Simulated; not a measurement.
# ZrZnN2: relaxation and properties, part 2 of 3

Aim: for ZrZnN2, relax cell and atoms and repeat the electronic structure at other levels of theory.

unnamed code; DFT PBE, scalar-relativistic, plane waves, PAW. Steps at another level of theory say so in their titles or inputs.

## (4) Variant: scf.algorithm direct_min, preconditioner kerker

File input.yaml:

```yaml
crystal:
  lattice:
    - [3.294837141, 0.0, 0.0]
    - [-1.6474185705, 2.8534126654, 0.0]
    - [0.0, 0.0, 5.3106586268]
  atoms:
    - { symbol: Zr, position: [0.0, 0.0, 0.0027305718] }
    - { symbol: Zn, position: [0.6666666667, 0.3333333333, 0.4507176391] }
    - { symbol: "N", position: [0.3333333333, 0.6666666667, 0.258578497] }
    - { symbol: "N", position: [0.6666666667, 0.3333333333, 0.8179433021] }
basis:
  ecutwfc: 420
kpoints:
  mp_grid: { grid: [9, 9, 6] }
hamiltonian:
  xc: pbe
scf:
  occupations: { method: gaussian, width: 0.02 }
  algorithm: direct_min
  mixing: { preconditioner: kerker }
output:
  forces: true
  eigenvalues: true
  stress: true
```

Run with:

```bash
> dft run input.yaml --threads 2 --pin off --max-ram 5120MiB --backend cpu --events-out ev --progress --plain --runs-dir out
```

Log, shortened:

```text
Warning: RAYON_NUM_THREADS=2 ignored (pool sized by the plan → 2); use --threads N
[...]
Pseudopotentials: kind: paw
Pseudopotential: Zr, paw, valence charge 12, recommended cutoff 420 eV (normal), Zr.paw
Pseudopotential: Zn, paw, valence charge 12, recommended cutoff 420 eV (normal), Zn.paw
Pseudopotential: N, paw, valence charge 5, recommended cutoff 420 eV (normal), N.paw
Functional definition: PBE
[...]
Crystal: 4 atoms, lattice volume = 49.928 Å³
[...]
--- Stress (GPa, compression-positive) ---
       -0.013601       0.000000       0.000000
        0.000000      -0.013601      -0.000000
        0.000000      -0.000000      -0.006668
  P = ⅓ Tr σ = -0.0113 GPa (-0.113 kbar)
--- Band table (eV; the first three rows and the last of 62) ---
  k-point 0: bands = ["-36.8532", "-15.0963", "-14.5934", "-14.5934", "-3.0115", "-1.0867", "5.2983", "5.2983", "5.3601", "5.6098", "5.6473", "5.6473", "8.2622", "8.2622", "10.9448", "11.4473", "11.4473", "14.0307", "14.3770", "14.3770", "14.9970"]
[...]
```

Wall time 9.1 s (2 threads of Arm Neoverse V2, shared host); peak memory 0.45 GiB.

```tsv
run	ending	energy change	pressure (GPa)	gap (eV)	force (eV/Å)	cycles	time
step 3	converged	0	0.0	2.12	0.00	-	38 s
variant	converged	0.0 meV/atom	0.0	2.12	0.00	7	9.1 s
```

With the changed solver and mixing the energy agrees within 0.5 meV/atom.

## (5) The same geometry with HSE06

File input.yaml:

```yaml
crystal:
  lattice:
    - [3.294837141, 0.0, 0.0]
    - [-1.6474185705, 2.8534126654, 0.0]
    - [0.0, 0.0, 5.3106586268]
  atoms:
    - { symbol: Zr, position: [0.0, 0.0, 0.0027305718] }
    - { symbol: Zn, position: [0.6666666667, 0.3333333333, 0.4507176391] }
    - { symbol: "N", position: [0.3333333333, 0.6666666667, 0.258578497] }
    - { symbol: "N", position: [0.6666666667, 0.3333333333, 0.8179433021] }
basis:
  ecutwfc: 420
kpoints:
  mp_grid: { grid: [6, 6, 4] }
  band_path:
    path:
      - [[0.0, 0.0, 0.0], [0.5, 0.0, 0.0], [0.33333333, 0.33333333, 0.0], [0.0, 0.0, 0.0], [0.0, 0.0, 0.5], [0.5, 0.0, 0.5], [0.33333333, 0.33333333, 0.5], [0.0, 0.0, 0.5]]
      - [[0.5, 0.0, 0.5], [0.5, 0.0, 0.0]]
      - [[0.33333333, 0.33333333, 0.5], [0.33333333, 0.33333333, 0.0]]
    npoints: 4
hamiltonian:
  xc: hse06
scf:
  occupations: { method: gaussian, width: 0.02 }
output:
  forces: true
  stress: true
  eigenvalues: true
  populations: true
  dos: { projected: true, de: 0.02 }
  bader: false
```

Run with:

```bash
> dft run input.yaml --threads 2 --pin off --max-ram 5120MiB --backend cpu --events-out ev --progress --plain --runs-dir out
```

Log:

```text
Warning: output.stress: scf.convergence.dr2_threshold = 1e-7 eV (the SCF's general default) is looser than the 4e-10 eV advised for a printed stress (1e-10 eV for each atom of the cell: 4). What an SCF threshold leaves in a stress goes as its square root, and in the free energy as the threshold itself, and one threshold admits the most on a small cell: of the crystals measured, under no hybrid functional and no lock of the moments, on runs that ended without the residual-converged pass, on stresses that held no estimate of that error, the worst erred by over 100 MPa in a component at 1e-7 eV an atom and by under 5 at 1e-10. Set scf.convergence.dr2_threshold to 4e-10 eV or tighter. The threshold is an SCF's pass mark: one that does not reach it within its budget of iterations ends unconverged, or closes short of it on a stop that the run arms, and scf.convergence.dr2_threshold's page says what that costs each kind of run
Warning: output.stress: scf.exx.energy_threshold = 1e-6 eV is looser than the 4e-8 eV advised for a stress under a hybrid functional (1e-8 eV for each atom of the cell: 4). Every SCF of the exchange loop can meet its threshold on dr2 while the loop round them stops early: no threshold on dr2 bounds what that leaves in the stress. Set scf.exx.energy_threshold to 4e-8 eV or tighter. The threshold is the loop's pass mark: a loop that does not reach it within its budget of cycles ends unconverged, and scf.exx.energy_threshold's page has the law
Warning: RAYON_NUM_THREADS=2 ignored (pool sized by the plan → 2); use --threads N
[... 5 set-up lines as earlier in the session ...]
Functional definition: HSE06
  parameter a = 0.25
  parameter omega = 0.11/bohr
  exchange = pbe_x - a*pbe_x_sr(omega) + a*exact_x_sr(omega)
  correlation = pbe_c
Crystal: 4 atoms, lattice volume = 49.928 Å³
Basis set: ecut = 420 eV, 989 PW (Γ), exchange–correlation on 48×48×72 points (8 copies of the dense FFT grid, shifted against one another)
Bands: 21, of which v1, the nominal top of the filled ones, is band 17 counted from 1 (16 counted from 0)
[... 2 set-up lines as earlier in the session ...]
k-points: 24 of 144 (time reversal used)
[... 4 set-up lines as earlier in the session ...]
PAW frozen core: Zr, regenerated for the run's functional, and the local potential with it (the file was generated under x = pbe(κ = 0.804, μ = 0.2195149727645171), c = pbe(β = 0.06672455060314922))
PAW frozen core: Zn, regenerated for the run's functional, and the local potential with it (the file was generated under x = pbe(κ = 0.804, μ = 0.2195149727645171), c = pbe(β = 0.06672455060314922))
PAW frozen core: N, regenerated for the run's functional, and the local potential with it (the file was generated under x = pbe(κ = 0.804, μ = 0.2195149727645171), c = pbe(β = 0.06672455060314922))
[... 5 set-up lines as earlier in the session ...]
Functional: x = pbe(κ = 0.804, μ = 0.2195149727645171), c = pbe(β = 0.06672455060314922), warm-up for x = pbe(κ = 0.804, μ = 0.2195149727645171) + 0.25 (exact − pbe) at short range (hse, ω = 0.20786987370883472 Å⁻¹), c = pbe(β = 0.06672455060314922); HSE06 as pw.x's `hse` composes it (authors' and Libxc's form: `xc: wpbeh`)
SCF iter   1: F=—  HF=-8274.472732 eV  |F-HF|=—  |Δ(HF+E_count)|=         —  Δρ=4.51e-3  dr2=1.02e-2  ethr=1.77e-3  ⟨swp⟩=5.6  Hψ=2209  notcnv=0
preconditioner: auto → none  [insulator: Δε(μ)=2.167 eV  Ē_g=13.423 eV  σ=0.020 eV  W_gap=1.00  n_scr=22 (ndim 8)  ℏωp=29.7 eV  f_vac=0.001  D(μ)=0.00/eV (n_scr^D=0)]
iter 2 solved again at ethr=2.76e-6 eV; its pass at ethr=3.00e-5 eV (dr2=9.39e-4 eV) is discarded
SCF iter   2: F=—  HF=-8274.471435 eV  |F-HF|=—  |Δ(HF+E_count)|=   1.30e-3  Δρ=1.70e-3  dr2=9.13e-4  ethr=2.76e-6  ⟨swp⟩=2.1  Hψ=2461  notcnv=0  defer=1
SCF iter   3: F=-8274.471238 eV  HF=-8274.471331 eV  |F-HF|=9.35e-5  |Δ(HF+E_count)|=   1.04e-4  Δρ=7.88e-4  dr2=1.62e-4  ethr=2.69e-6  ⟨swp⟩=4.0  Hψ=1341  notcnv=0
SCF 1 stopped early in 3 iterations: F = -8274.471238 eV  dr2 = 1.62e-4
[... 2 set-up lines as earlier in the session ...]
Functional: x = pbe(κ = 0.804, μ = 0.2195149727645171) + 0.25 (exact − pbe) at short range (hse, ω = 0.20786987370883472 Å⁻¹), c = pbe(β = 0.06672455060314922); HSE06 as pw.x's `hse` composes it (authors' and Libxc's form: `xc: wpbeh`)
Exchange kernel: α = 0.2500, screened, ω = 0.2079 Å⁻¹, Wigner–Seitz truncation, v(0) = 1044.9492 eV·Å³, q-mesh 6×6×4, nearest image of the exchange supercell L = 19.77 Å, pair-density grid 18×18×25, without the augmentation charges, whose exchange is taken in its separable form by FFT convolution over the k-point mesh (sized by the pseudopotential files, 20×20×36 at the most), smooth part of the exact exchange by density-matrix convolution
Frozen-core exchange: fock
SCF iter   1: F=—  HF=-8276.788822 eV  |F-HF|=—  |Δ(HF+E_count)|=         —  Δρ=2.25e-2  dr2=2.09e-1  ethr=4.77e-6  ⟨swp⟩=6.3  Hψ=2476  notcnv=0
preconditioner: auto → none  [insulator: Δε(μ)=3.338 eV  Ē_g=16.007 eV  σ=0.020 eV  W_gap=1.00  n_scr=22 (ndim 8)  ℏωp=29.7 eV  f_vac=0.001  D(μ)=0.00/eV (n_scr^D=0)]
SCF iter   2: F=—  HF=-8276.740298 eV  |F-HF|=—  |Δ(HF+E_count)|=   4.85e-2  Δρ=8.21e-3  dr2=6.41e-2  ethr=4.77e-6  ⟨swp⟩=5.0  Hψ=2240  notcnv=0
SCF iter   3: F=—  HF=-8276.721596 eV  |F-HF|=—  |Δ(HF+E_count)|=   1.87e-2  Δρ=3.80e-3  dr2=6.82e-3  ethr=4.77e-6  ⟨swp⟩=4.9  Hψ=1932  notcnv=0
SCF iter   4: F=—  HF=-8276.742871 eV  |F-HF|=—  |Δ(HF+E_count)|=   2.13e-2  Δρ=3.42e-3  dr2=3.77e-3  ethr=4.77e-6  ⟨swp⟩=4.3  Hψ=1835  notcnv=0  defer=1
SCF iter   5: F=—  HF=-8276.741805 eV  |F-HF|=—  |Δ(HF+E_count)|=   1.07e-3  Δρ=7.82e-4  dr2=5.08e-4  ethr=4.77e-6  ⟨swp⟩=4.0  Hψ=1438  notcnv=0
SCF iter   6: F=—  HF=-8276.741724 eV  |F-HF|=—  |Δ(HF+E_count)|=   8.12e-5  Δρ=1.77e-4  dr2=6.43e-5  ethr=9.75e-7  ⟨swp⟩=3.1  Hψ=1070  notcnv=0
SCF iter   7: F=—  HF=-8276.742086 eV  |F-HF|=—  |Δ(HF+E_count)|=   3.62e-4  Δρ=2.85e-4  dr2=4.09e-5  ethr=3.97e-8  ⟨swp⟩=4.9  Hψ=1752  notcnv=0
SCF iter   8: F=-8276.742073 eV  HF=-8276.742075 eV  |F-HF|=1.94e-6  |Δ(HF+E_count)|=   1.08e-5  Δρ=7.04e-5  dr2=3.50e-6  ethr=3.97e-8  ⟨swp⟩=3.1  Hψ=1100  notcnv=0
SCF 2 stopped early in 8 iterations: F = -8276.742073 eV  dr2 = 3.50e-6
  Residual-converged pass: ⟨swp⟩=4.0  Hψ=1542  notcnv=0  max |occ|·‖R‖ = 6.1e-6 eV (tolerance 6.7e-6 eV)  dr2=3.36e-6  dr2_onsite=3.02e-7  max |Δocc| = 0.0e0
hybrid outer 1: dexx = +2.369e-2 eV, tail = 5.55e-5 eV
Exchange kernel: α = 0.2500, screened, ω = 0.2079 Å⁻¹, Wigner–Seitz truncation, v(0) = 1044.9492 eV·Å³, q-mesh 6×6×4, nearest image of the exchange supercell L = 19.77 Å, pair-density grid 18×18×25, without the augmentation charges, whose exchange is taken in its separable form by FFT convolution over the k-point mesh (sized by the pseudopotential files, 20×20×36 at the most), smooth part of the exact exchange by density-matrix convolution
Frozen-core exchange: fock
SCF iter   1: F=—  HF=-8276.741413 eV  |F-HF|=—  |Δ(HF+E_count)|=         —  Δρ=9.20e-5  dr2=3.50e-6  ethr=8.16e-7  ⟨swp⟩=5.1  Hψ=1192  notcnv=0
preconditioner: auto → none  [insulator: Δε(μ)=3.197 eV  Ē_g=15.737 eV  σ=0.020 eV  W_gap=1.00  n_scr=22 (ndim 8)  ℏωp=29.7 eV  f_vac=0.001  D(μ)=0.00/eV (n_scr^D=0)]
SCF iter   2: F=—  HF=-8276.741413 eV  |F-HF|=—  |Δ(HF+E_count)|=   1.05e-7  Δρ=2.32e-5  dr2=3.65e-7  ethr=8.11e-9  ⟨swp⟩=4.0  Hψ=1389  notcnv=0
SCF iter   3: F=—  HF=-8276.741415 eV  |F-HF|=—  |Δ(HF+E_count)|=   1.24e-6  Δρ=2.27e-5  dr2=1.99e-7  ethr=5.31e-10  ⟨swp⟩=4.2  Hψ=1639  notcnv=0  defer=1
SCF iter   4: F=—  HF=-8276.741414 eV  |F-HF|=—  |Δ(HF+E_count)|=   6.19e-8  Δρ=4.10e-6  dr2=1.38e-8  ethr=5.31e-10  ⟨swp⟩=3.0  Hψ=1180  notcnv=0
SCF iter   5: F=—  HF=-8276.741414 eV  |F-HF|=—  |Δ(HF+E_count)|=   2.17e-8  Δρ=3.35e-6  dr2=5.45e-9  ethr=3.23e-11  ⟨swp⟩=4.4  Hψ=1486  notcnv=0  defer=4
SCF iter   6: F=-8276.741414 eV  HF=-8276.741414 eV  |F-HF|=3.27e-11  |Δ(HF+E_count)|=   1.52e-9  Δρ=3.63e-7  dr2=2.27e-10  ethr=1.53e-11  ⟨swp⟩=3.1  Hψ=1099  notcnv=0
SCF 3 converged in 6 iterations: F = -8276.741414 eV  dr2 = 2.27e-10
  Residual-converged pass: ⟨swp⟩=3.5  Hψ=1285  notcnv=0  max |occ|·‖R‖ = 6.2e-7 eV (tolerance 6.3e-7 eV)  dr2=2.24e-10  dr2_onsite=7.84e-12  max |Δocc| = 0.0e0
hybrid outer 2: dexx = +1.292e-6 eV, tail = 1.77e-8 eV, Δε = 3.04e-3 eV (about 6.43e-5 eV left of the loop's levels), ΔF = 6.17e-3 eV/Å (tail 7.17e-4)
NSCF: frozen V_eff on 39 k-points
hybrid SCF converged: 2 outer / 14 inner (+3 warm-up), last move |dexx| = 1.29e-6 eV, tail = 1.77e-8 eV
Stability not checked: this state was not tested for a lower state beside it, because the functional holds exact exchange (a hybrid, or Hartree-Fock), whose exchange loop this test does not read (fock_operator; see scf.lower_state_search)
Free energy (F): -8276.741414 eV
Frozen-core exchange: fock
Harris-Foulkes:  -8276.741414 eV  (|F-HF|=3.27e-11)
Internal energy: -8276.741414 eV  (E = F + TS)
E sigma→0 (E₀):  -8276.741414 eV
Fermi energy:    12.349944 eV
--- Per-component energies (eV) ---
  E_band       = -73.302934
  E_kinetic    = 725.440832
  E_local      = -2592.301519  (includes V_loc(G=0)·N_el)
  E_nonlocal   = 784.173126
  E_hartree    = 998.212556
  E_xc         = -336.403607
  E_vxc        = -316.940918  (∫ρ·V_xc dr)
  E_exx        = -100.277929  (= α·E_x^exact, valence–valence)
  E_paw        = -5024.955715  (= ΣΔE_a)
  E_vpaw       = -469.543516  (= ΣTr[D̂ρ^β])
  E_aug_tail   = -0.000203  (compensation charges beyond the density's cutoff)
  E_ewald      = -2730.831231
  E_core_change = 0.202274  (= ΣΔE_core)
  E_smearing   = -0.000000  (= −TS)
  E_closure    = 0.000001  (closes the sum)
  Σ components = -8276.741414   (vs F -8276.741414, Δ=-1.82e-12)
--- Forces (eV/Å), atoms counted from 1 ---
  atom   1  Zr     0.00000000     0.00000000    -0.11472135
  atom   2  Zn     0.00000000     0.00000000     0.00827976
  atom   3  N      0.00000000    -0.00000000    -0.16289619
  atom   4  N      0.00000000     0.00000000     0.26942323
  max |Σ_I F_I| component: 8.54e-5 eV/Å
--- Stress (GPa, compression-positive) ---
       -4.407101       0.000000       0.000000
        0.000000      -4.407101      -0.000000
        0.000000      -0.000000      -3.149175
  P = ⅓ Tr σ = -3.9878 GPa (-39.878 kbar)
--- Band table (eV; the first three rows and the last of 24) ---
  k-point 0: bands = ["-40.6801", "-17.5595", "-17.0048", "-17.0048", "-5.2095", "-3.1333", "3.0712", "3.0712", "3.2396", "3.3891", "3.3891", "4.4357", "7.2482", "7.2482", "10.2243", "10.7512", "10.7512", "14.5932", "14.9029", "14.9029", "15.5939"]
  k-point 1: bands = ["-40.6801", "-17.5632", "-17.0048", "-17.0048", "-5.0291", "-3.3765", "2.9454", "3.0551", "3.0551", "3.3875", "3.3875", "5.2786", "7.3715", "7.3715", "9.1238", "10.5605", "10.5605", "14.8371", "14.8371", "15.0611", "16.3059"]
  k-point 2: bands = ["-40.6801", "-17.5669", "-17.0047", "-17.0047", "-4.7783", "-3.6880", "2.7810", "3.0396", "3.0396", "3.3858", "3.3858", "6.4909", "7.5078", "7.5078", "7.6852", "10.3594", "10.3594", "14.7783", "14.7783", "15.2456", "17.4428"]
  k-point 23: bands = ["-40.5814", "-17.6911", "-17.5687", "-17.3217", "-3.6897", "-3.3745", "2.9218", "3.2317", "3.3120", "3.3770", "3.6185", "5.4408", "7.2451", "7.6326", "8.5444", "8.6936", "8.7916", "15.1652", "15.7558", "15.8400", "18.1026"]
--- Löwdin populations: 4 sites ---
  site symbol       q [e]
     0     Zr     10.8654
     1     Zn     10.5690
     2      N      6.2783
     3      N      6.0187
  spilling = 0.007900 (of n_electrons = 34.000000)
```

Run time: 5.4 min. Hardware: 2 threads of Arm Neoverse V2, shared host; peak memory 1.9 GiB.

By site:

```tsv
atom	Löwdin electrons
Zr1	10.87
Zn2	10.57
N3	6.28
N4	6.02
```

The Löwdin counts miss 0.27 of the 34 electrons, which the atomic orbitals do not span, so they are no charges.

bands.tsv at the labelled points (eV, zero at the valence-band top; the bands nearest the gap):

| point | band 14 | band 15 | band 16 | band 17 | band 18 | band 19 | band 20 | band 21 |
| --- | --- | --- | --- | --- | --- | --- | --- | --- |
| Γ | -3.50 | -0.53 | 0.00 | 0.00 | 3.84 | 4.15 | 4.15 | 4.84 |
| M | -2.58 | -2.52 | -2.30 | -1.52 | 3.20 | 6.00 | 6.34 | 7.61 |
| K | -3.51 | -2.93 | -2.22 | -0.89 | 4.04 | 5.06 | 6.04 | 7.15 |
| Γ | -3.50 | -0.53 | 0.00 | 0.00 | 3.84 | 4.15 | 4.15 | 4.84 |
| A | -3.24 | -3.07 | -0.39 | -0.39 | 4.03 | 4.03 | 4.50 | 6.69 |
| L | -3.21 | -2.43 | -1.03 | -0.72 | 3.21 | 5.47 | 6.33 | 6.37 |
| H | -3.12 | -2.21 | -2.06 | -1.96 | 4.41 | 5.00 | 5.09 | 7.35 |
| A | -3.24 | -3.07 | -0.39 | -0.39 | 4.03 | 4.03 | 4.50 | 6.69 |
| L | -3.21 | -2.43 | -1.03 | -0.72 | 3.21 | 5.47 | 6.33 | 6.37 |
| M | -2.58 | -2.52 | -2.30 | -1.52 | 3.20 | 6.00 | 6.34 | 7.61 |
| H | -3.12 | -2.21 | -2.06 | -1.96 | 4.41 | 5.00 | 5.09 | 7.35 |
| K | -3.51 | -2.93 | -2.22 | -0.89 | 4.04 | 5.06 | 6.04 | 7.15 |

Highest filled and lowest empty level along the path:

```
distance (1/Å)  highest filled (eV)  lowest empty (eV)
          0.00                 0.00               3.84
          1.10                -1.52               3.20
          1.74                -0.89               4.04
          3.01                 0.00               3.84
          3.60                -0.39               4.03
          4.70                -0.72               3.21
          5.34                -1.96               4.41
          6.61                -0.39               4.03
          7.05                -1.35               3.20
          7.49                -1.32               4.21
```

States per cell in windows of 1 eV, from dos.tsv and pdos.tsv (zero at the valence-band top):

```csv
from,to,total,Zr 4d,Zn 3d,N 2p
-8,-7,10.00,0.11,9.27,0.48
-7,-6,0.01,0.00,0.00,0.00
-6,-5,1.88,0.36,0.16,1.00
-5,-4,0.68,0.14,0.03,0.42
-4,-3,2.99,0.73,0.13,1.93
-3,-2,2.64,0.41,0.11,1.90
-2,-1,2.47,0.19,0.10,2.00
-1,0,1.34,0.07,0.05,1.16
0,1,0.00,0.00,0.00,0.00
1,2,0.00,0.00,0.00,0.00
2,3,0.00,0.00,0.00,0.00
3,4,1.92,1.34,0.01,0.29
```

The solved bands begin to run out at 4.8 eV, so nothing above is shown.

Below -8 eV lie 12 or so more states.

(Continued in part 3 of 3.)
